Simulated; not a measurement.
Crystal: Sr2NiWO6.

```
CELL_PARAMETERS angstrom
-2.77855 2.77855 3.95655
2.77855 -2.77855 3.95655
2.77855 2.77855 -3.95655
ATOMIC_POSITIONS crystal
W 0.50000 0.50000 0.00000
Sr 0.25000 0.75000 0.50000
Sr 0.75000 0.25000 0.50000
Ni 0.00000 0.00000 0.00000
O 0.74500 0.74500 0.00000
O 0.25500 0.25500 0.00000
O 0.71100 0.22700 0.93800
O 0.77300 0.71100 0.48400
O 0.28900 0.77300 0.06200
O 0.22700 0.28900 0.51600
```

| Property | Result |
| --- | --- |
| Program | unnamed code |
| Task | relaxation of cell and atoms |
| Functional | PBEsol |
| Dispersion | D3(BJ)-ATM |
| Potentials or basis | built-in PAW |
| Cutoff | 420 eV (not typed: the program's choice for these potentials) |
| k mesh | 7 × 7 × 7 |
| Occupations | fermi-dirac, width 0.05 eV |
| Spin | collinear spin, ferromagnetic start |
| Starting moments | [0.0, 0.0, 0.0, 1.0, 0.0, 0.0, 0.0, 0.0, 0.0, 0.0] μB |

At the start: volume 12.22 Å³/atom.

How do energy, volume and symmetry change on relaxing?

It ends after 8 steps and the volume is 11.78 Å³/atom (-3.6 %); space group I4/m (No. 87, to 0.05 Å); moment 2.00 μB per cell.

The path:
| step | energy change (eV) | largest force (eV/Å) | volume (Å³) |
| --- | --- | --- | --- |
| 1 | 0.0000 | 0.3984 | 122.18 |
| 2 | -0.0980 | 0.3102 | 118.12 |
| 3 | -0.1058 | 0.0854 | 117.86 |
| 4 | -0.1076 | 0.0333 | 117.85 |
| 5 | -0.1078 | 0.0035 | 117.90 |
| 6 | -0.0935 | 0.0034 | 117.90 |
| 7 | -0.0942 | 0.0005 | 117.76 |
| 8 | -0.0935 | 0.0005 | 117.76 |

Final structure:
```
CELL_PARAMETERS angstrom
-2.73644 2.73644 3.93158
2.73644 -2.73644 3.93158
2.73644 2.73644 -3.93158
ATOMIC_POSITIONS crystal
W 0.50000 0.50000 0.00000
Sr 0.25000 0.75000 0.50000
Sr 0.75000 0.25000 0.50000
Ni 0.00000 0.00000 0.00000
O 0.74370 0.74370 0.00000
O 0.25630 0.25630 0.00000
O 0.70525 0.21741 0.92266
O 0.78259 0.70525 0.48784
O 0.29475 0.78259 0.07734
O 0.21741 0.29475 0.51216
```

Caveat: the plane-wave basis is chosen anew once the cell has moved, so the energies of steps on either side of that aren't comparable; the pressure holds a Pulay correction of +0.7 GPa for the finite cutoff; a cell with one magnetic atom can't hold antiferromagnetic order, which such compounds often take; the PAW data sets come from PBE, with cores solved anew for the run's functional, which leaves a small shift of forces and pressure.

The run behind this (10 atoms in its input) took 1.8 min of wall time on 4 threads of Arm Neoverse V2, with a peak memory of 0.88 GiB. Command: `dft run input.yaml --threads 4 --pin off --max-ram 11264MiB --backend cpu --events-out ev --progress --plain --runs-dir out`. The host was shared, and the program was a development build.
